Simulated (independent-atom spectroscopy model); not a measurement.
Simulated survey. Each area is atoms × Dirac-Hartree-Slater cross section × dipole angular factor (unpolarised light) × TPP-2M mean free path, with flat transmission and tabulated elemental binding energies, so there are no chemical shifts. The TPP-2M gap parameter is set to 0, which shortens the paths if the solid is an insulator. Listed are full shells bound by more than 14 eV, with kinetic energy above 150 eV and area above 1 % of the strongest (a doublet is listed only if both partners pass the cuts on binding and kinetic energy, and then whole if its stronger partner passes 1 %); Auger lines and the 2s levels of N, O and F are left out, and shallow levels are bands in real solids. Conditions: photon energy 1486.7 eV, 60° between source and analyser; density 6.387 g/cm³.

Problem. Every element of the compound shows at least one peak. Which elements are present, and in what ratio?

```csv
binding energy (eV),relative intensity
30.8,16.7
32.6,8.7
56.4,8.8
202.3,92.7
205.0,63.8
360.6,100.0
376.1,50.6
401.6,32.0
466.6,38.5
532.0,47.1
```

In this model the signal per atom, relative to the largest, is 1.00 for the peak at 360.6, 0.320 for the peak at 401.6, 0.471 for the peak at 532.0.

Solution. NbNO. Assignments: 30.8 Nb 4p3/2, 32.6 Nb 4p1/2, 56.4 Nb 4s, 202.3 Nb 3d5/2, 205.0 Nb 3d3/2, 360.6 Nb 3p3/2, 376.1 Nb 3p1/2, 401.6 N 1s, 466.6 Nb 3s, 532.0 O 1s. Intensity over signal per atom gives Nb 100.0/1.00 ≈ 100, N 32.0/0.320 ≈ 100, O 47.1/0.471 ≈ 100, in the ratio 1 : 1 : 1.
